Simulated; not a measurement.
Theory: DFT PBE, scalar-relativistic, plane waves, PAW. Settings: cutoff 420 eV, Γ-centred meshes spaced at most about 0.3 Å⁻¹, and about 0.25 Å⁻¹ or finer for metals (2π included), Gaussian smearing. No spin polarisation.

These are static total energies at zero pressure.

Two relaxed structures of SbPd:

A.

```xyz
4
Lattice="4.1444 0.0000 0.0000 -2.0722 3.5892 0.0000 0.0000 0.0000 5.6827" Properties=species:S:1:pos:R:3 pbc="T T T"
Sb    0.0000    2.3928    1.4207
Sb    2.0722    1.1964    4.2620
Pd    0.0000    0.0000    0.0000
Pd    0.0000    0.0000    2.8413
```

B.

```xyz
2
Lattice="0.0000 2.7765 2.7765 2.7765 0.0000 2.7765 2.7765 2.7765 0.0000" Properties=species:S:1:pos:R:3 pbc="T T T"
Sb    2.7765    2.7765    2.7765
Pd    0.0000    0.0000    0.0000
```

Question: Which form is favoured at zero pressure, and by what margin per atom?

Answer: A is lower, by 189 meV/atom. A has the nickel arsenide type, space group P6_3/mmc (No. 194), 21.1 Å³/atom and no gap on its mesh; B has the rock salt type, space group Fm-3m (No. 225), 21.4 Å³/atom and no gap. Counting Sb atoms around Pd (those within 1.25 times the shortest such distance or 1.15 times the sum of covalent radii), A and B both have Pd 6. Origin: A, reached from a cell as deposited in COD, among other starts; B, invented.

These runs have no spin–orbit coupling, which can matter for Sb. Cells relaxed within their symmetry can be saddle points.
